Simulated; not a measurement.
The system is In2Se3.

```
CELL_PARAMETERS angstrom
3.97541 0.00000 0.00000
1.98610 3.44403 0.00000
0.01644 0.02833 9.86408
ATOMIC_POSITIONS crystal
In 0.66685 0.66583 0.18963
In 0.33315 0.33417 0.81037
Se 0.66656 0.66882 0.67635
Se 0.33344 0.33118 0.32365
Se 0.00000 0.00000 0.00000
```

The cell comes from a database or a generator and needn't be the stable form of this composition.

```yaml
Program: an electronic-structure code
Task: single point
Functional: PBE
Potentials_or_basis: built-in PAW
Cutoff: "420 eV (not typed: the program's choice for these potentials)"
k_mesh: 8 × 8 × 3
Occupations: fermi-dirac, width 0.05 eV
Spin: no spin polarisation
```

On this cell: pressure 1.8 GPa; largest force 0.243 eV/Å; band gap on the k mesh 0.23 eV, indirect (least direct gap 0.58 eV).

The same run follows on a disturbed copy (atoms moved at random, drawn with an rms of 0.05 Å):

```
In Se
1.0
     3.97541    0.00000    0.00000
     1.98610    3.44403    0.00000
     0.01644    0.02833    9.86408
In Se
2 3
Direct
  0.67465 0.65325 0.19312
  0.33610 0.33264 0.81564
  0.67942 0.67151 0.67477
  0.33068 0.33284 0.32252
  0.01350 0.98423 0.00166
```

What does the disturbed cell give?

The energy moves by +5.6 meV/atom; pressure 1.8 GPa; largest force 0.597 eV/Å; band gap on the k mesh 0.18 eV, indirect (least direct gap 0.54 eV).

Forces in eV/Å, atoms in the order of the input:
```
In  -0.094  0.279 -0.419
In   0.169  0.051 -0.285
Se  -0.190 -0.045  0.134
Se   0.088 -0.247  0.537
Se   0.027 -0.039  0.033
```

Stress tensor (GPa, compression positive):
```
 2.07 -0.20  0.48
-0.20  1.64 -0.24
 0.48 -0.24  1.70
```

Caveats: odd divisions of the mesh miss points on the zone boundary, where band edges often lie, so the gap on the mesh can be too wide; spin-orbit coupling is left out, which moves the levels of the heavy elements.

A k mesh can miss the band edges.

Time and hardware: of two timed runs behind this (PBE single point; inputs of 5 atoms), the shorter needed 15 s of wall time and the longer 23 s, on 2 threads of Intel Xeon at 2.7 GHz. Launch command: `dft run input.yaml --threads 2 --pin off --max-ram 5120MiB --backend cpu --events-out ev --progress --plain --runs-dir out`. The hosts were shared with other jobs. The program was a development build.
